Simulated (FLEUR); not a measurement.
Crystal: CsH.

```xyz
2
Lattice="0.0000 3.1880 3.1880 3.1880 0.0000 3.1880 3.1880 3.1880 0.0000" Properties=species:S:1:pos:R:3 pbc="T T T"
Cs    0.0000    0.0000    0.0000
H     3.1880    3.1880    3.1880
```

Base run:

| Property | Result |
| --- | --- |
| Program | FLEUR MaX-R8.1 (later development tree) |
| Functional | r2SCAN |
| Potentials or basis | all-electron |
| Basis | FLAPW |
| Kmax | 4.1 1/bohr |
| k mesh | 7 × 7 × 7 |
| Occupations | fermi-dirac, width 0.05 eV |
| Spin | no spin polarisation |

Its results: band gap on the k mesh 2.93 eV, direct.

Question: The run is repeated on the same cell with these changes: functional from r2SCAN to PBEsol. What comes out?

Answer: Band gap on the k mesh 2.41 eV, direct.

r2SCAN gives the wider gap, since meta-GGAs in the generalised Kohn-Sham scheme recover part of the derivative discontinuity.

Caveats: spin-orbit coupling is left out, which moves the levels of the heavy elements; the mesh misses the band edges, which the band path finds closer together; the meta-GGA is that of a development version, with a GGA for the radial functions and cores and without core tails (some runs).

Wall time of the runs with 2 atoms in the input: PBEsol band structure, 53 s on one thread of AMD EPYC 7R43 (Zen 3); r2SCAN band structure, 98 s on one thread of Arm Neoverse V1. Launch command: `inpgen -f crystal.txt -profile fastHighL; fleur_MPI; fleur_MPI (bands)`. This isn't a like-for-like benchmark. The hosts were shared with other jobs, which can slow a run.
